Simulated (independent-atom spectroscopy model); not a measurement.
X-ray fluorescence of NaBiO₂

Material: NaBiO₂, density 7.025 g/cm³ (from a cell in the Crystallography Open Database). Simulated primary fluorescence of a thick homogeneous sample (Sherman equation, xraylib cascade cross sections); no secondary enhancement or detector response. Only a fixed set of main lines is modelled (Kα, Kβ; from Sc Lℓ, Lη, Lα, Lβ1-4,6,15, Lγ1-3; from Gd Mα and Mβ, which are rough), and Siegbahn partners within 80 eV are merged at their weighted mean. Lines under 1 keV or 0.3 % are left out.

Conditions: 22.163 keV photons, incidence 60°, take-off 40° from the surface.

```
energy (keV)  assignment  relative intensity  depth (μm)
       2.422    Bi Mα1,2                 2.5         1.1
       2.525       Bi Mβ                 1.6         1.2
       9.419       Bi Lℓ                 4.6         5.4
      10.731      Bi Lα2                11.2         6.9
      10.839      Bi Lα1               100.0         7.0
      11.712       Bi Lη                 2.0         8.0
      12.480      Bi Lβ6                 1.9         8.9
      12.691      Bi Lβ4                 8.1         9.1
      12.976   Bi Lβ2,15                28.8         9.4
      13.024      Bi Lβ1                86.2         9.4
      13.211      Bi Lβ3                 9.2         9.6
      15.248      Bi Lγ1                13.4         7.1
      15.582      Bi Lγ2                 1.7         7.4
      15.709      Bi Lγ3                 2.0         7.5
```

The depth is the 1/e sampling depth of each line in this geometry.

No peak is listed for Na, O: its lines are not excited, lie outside the range or fall under the cut.
